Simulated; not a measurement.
## NbIr under changes of volume

One of the cells (15.684 Å³/atom); the others are scaled copies at fixed shape and fractional positions:

```
Ir Nb
1.0
     2.85035    0.00000    0.00000
     0.00000    2.85035    0.00000
     0.00000    0.00000    3.86100
Ir Nb
1 1
Direct
  0.00000 0.00000 0.00000
  0.50000 0.50000 0.50000
```

| Quantity | Value |
| --- | --- |
| Program | unnamed code |
| Functional | PBE |
| Potentials or basis | built-in PAW |
| Cutoff | 420 eV (not typed: the program's choice for these potentials) |
| k mesh | 9 × 9 × 7 |
| Occupations | fermi-dirac, width 0.05 eV |
| Spin | spin-orbit coupling, no magnetisation |

```csv
volume (Å³/atom),energy over the lowest point (meV/atom),pressure (GPa)
14.743,?,?
15.057,55.13,18.9
15.371,24.87,12.3
15.684,6.91,6.3
15.998,0.00,0.9
16.312,3.05,-3.9
16.625,15.06,-8.2
```

Problem. What does the run at 14.743 Å³/atom give?

Solution. Energy over the lowest point 99.10 meV/atom; pressure 26.3 GPa.

Worked out: A Birch-Murnaghan fit of order 3 (a polynomial in V^(-2/3)) to the other rows has its minimum at 16.05 Å³/atom with B0 = V·E''(V) = 256 GPa and B' = 4.3 at fixed shape and positions, which overstates the stiffness. It gives 99.06 meV/atom at 14.743 Å³/atom, against the run's 99.10, and -dE/dV = 26.2 GPa, against 26.3.

Energies are extrapolated to zero smearing.

Cost: 7 timed runs behind this (PBE single point with spin-orbit coupling; inputs of 2 atoms) took 5.3 to 8.4 s of wall time each (median 5.5 s), on 2 threads of Arm Neoverse V1. Launch command: `dft run input.yaml --threads 2 --pin off --max-ram 5632MiB --backend cpu --events-out ev --progress --plain --runs-dir out`. The hosts were shared with other jobs. The program was a development build.
